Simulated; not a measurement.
**TiCdO3: one geometry, two states**

An SCF can end in more than one state. Here TiCdO3, a database structure at a slightly changed volume, is run from each state found earlier: which lies lowest, and what else changes?

Method: DFT, r2SCAN, plane waves, PAW.

**1. Geometry**

The structure is cubic, space group Pm-3m (No. 221). The conventional cell has a = 3.797 Å, b = 3.797 Å, c = 3.797 Å, α = 90.00°, β = 90.00°, γ = 90.00°. Cd (site symmetry m-3m) has 6 O at 1.90 Å as nearest neighbours. Ti (site symmetry m-3m) is surrounded by 12 O at 2.68 Å. O (site symmetry 4/mmm) is surrounded by 2 Cd at 1.90 Å and 4 Ti at 2.68 Å.

Structure file:

```
Cd Ti O
1.0
     7.59302    0.00000    0.00000
     0.00000    3.79651    0.00000
     0.00000    0.00000    3.79651
Cd Ti O
2 2 6
Direct
  0.00000 0.00000 0.00000
  0.50000 0.00000 0.00000
  0.25000 0.50000 0.50000
  0.75000 0.50000 0.50000
  0.00000 0.00000 0.50000
  0.50000 0.00000 0.50000
  0.25000 0.00000 0.00000
  0.75000 0.00000 0.00000
  0.00000 0.50000 0.00000
  0.50000 0.50000 0.00000
```

The states: A, Ti3 up, Ti4 down (collinear spin); B, Ti3 up, Ti4 up (collinear spin). Each run reads its own saved solution as saved_state.

**2. State A: the run**

input.yaml reads:

```yaml
crystal:
  lattice:
    - [7.59301596, 0.0, 0.0]
    - [0.0, 3.79650798, 0.0]
    - [0.0, 0.0, 3.79650798]
  atoms:
    - { symbol: Cd, position: [0.0, 0.0, 0.0] }
    - { symbol: Cd, position: [0.5, 0.0, 0.0] }
    - { symbol: Ti, position: [0.25, 0.5, 0.5], spin: 1.0 }
    - { symbol: Ti, position: [0.75, 0.5, 0.5], spin: -1.0 }
    - { symbol: O, position: [0.0, 0.0, 0.5] }
    - { symbol: O, position: [0.5, 0.0, 0.5] }
    - { symbol: O, position: [0.25, 0.0, 0.0] }
    - { symbol: O, position: [0.75, 0.0, 0.0] }
    - { symbol: O, position: [0.0, 0.5, 0.0] }
    - { symbol: O, position: [0.5, 0.5, 0.0] }
kpoints:
  mp_grid: { grid: [3, 5, 5], shift: [0.5, 0.5, 0.5] }
magnetization:
  spin_polarized: true
scf:
  occupations: { method: fermi_dirac, width: 0.0396 }
  lower_state_search: "off"
  max_iter: 200
hamiltonian:
  pseudopotentials: { kind: paw }
  xc: r2scan
basis:
  ecutwfc: 500
  fft_grid_basis: typed
output:
  forces: true
  stress: true
  eigenvalues: true
  bader: true
  populations: true
  elf: true
  write_potential: true
  volumetric_format: npy
  dos:
    e_range: [-12, 8]
    de: 0.05
    projected: { site_lists: { Cd: [Cd], O: [O], Ti: [Ti] } }
checkpoint:
  read: saved_state
```

**4. State B: the run**

input.yaml: that of step 2 with these lines changed.

```diff
@@ -8,4 +8,4 @@
     - { symbol: Cd, position: [0.5, 0.0, 0.0] }
-    - { symbol: Ti, position: [0.25, 0.5, 0.5], spin: 1.0 }
-    - { symbol: Ti, position: [0.75, 0.5, 0.5], spin: -1.0 }
+    - { symbol: Ti, position: [0.25, 0.5, 0.5] }
+    - { symbol: Ti, position: [0.75, 0.5, 0.5] }
     - { symbol: O, position: [0.0, 0.0, 0.5] }
@@ -18,2 +18,11 @@
   mp_grid: { grid: [3, 5, 5], shift: [0.5, 0.5, 0.5] }
+  band_path:
+    path:
+      - [0.0, 0.0, 0.0]
+      - [0.0, 0.5, 0.0]
+      - [1.0, 0.5, 0.0]
+      - [0.0, 0.0, 0.0]
+      - [1.0, 0.5, 0.5]
+      - [0.0, 0.5, 0.0]
+    npoints: 10
 magnetization:
```

(Steps that only read results are left out.)

Before running it: what results should come out? Wanted: for each run, free energy; largest site moment; size of the net moment; gap; pressure; largest force.

The runs gave:

```
state  free energy (meV/atom)  largest site moment (μB)  size of the net moment (μB/cell)  gap (eV)  pressure (GPa)  largest force (eV/Å)  SCF cycles
    A                     5.0                      1.35                              0.00     metal            35.8                  0.00          64
    B                     0.0                      1.39                              2.88     metal            35.8                  0.00          12
```

State B lies lowest, 5.0 meV per atom under state A. Every run converged, so convergence alone does not show that a state is the lowest.

Limits of this run: the k mesh is coarse for a cell without a gap.

Cost: of two timed runs behind this (inputs of 10 atoms), the shorter took 84 s of wall time and the longer 4.9 min, on 2 threads (processor not recorded). The program was a development build.
